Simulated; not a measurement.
TaS2: equation of state with PBE

The system is TaS2.

```
CELL_PARAMETERS angstrom
1.69091 0.97625 12.63583
-1.69091 0.97625 12.63583
0.00000 -1.95249 12.63583
ATOMIC_POSITIONS crystal
Ta 0.91710 0.91710 0.91710
Ta 0.08290 0.08290 0.08290
S 0.62372 0.62372 0.62372
S 0.37628 0.37628 0.37628
S 0.78955 0.78955 0.78955
S 0.21045 0.21045 0.21045
```

Measurements of this composition are mostly on another form, of space group No. 194.

```
Program             : unnamed code
Task                : equation of state
Functional          : PBE
Potentials or basis : built-in PAW
Cutoff              : 420 eV
Density cutoff      : 1680 eV
k mesh              : 9 × 9 × 9
Occupations         : fermi-dirac, width 0.05 eV
Spin                : no spin polarisation
```

| Item | Value |
| --- | --- |
| Equilibrium volume | 21.09 Å³/atom |
| Bulk modulus at fixed shape and positions | 118 GPa |
| Pressure derivative of the bulk modulus | 4.2 |

Energy against volume, from the lowest point:
```tsv
volume (Å³/atom)	energy (meV/atom)
19.607	43.11
20.024	21.21
20.441	7.23
20.858	0.39
21.276	0.00
21.693	5.41
22.110	16.06
```

All runs of the series together: 80 s on 2 threads of Intel(R) Xeon(R) Processor @ 2.70GHz, with other jobs on the host.

Caveat: the cell was scaled at fixed shape and fractional positions, which overstates the stiffness of a crystal with free parameters, most of all of layers and chains. The run has no spin-orbit coupling, so splittings on Ta are missing.
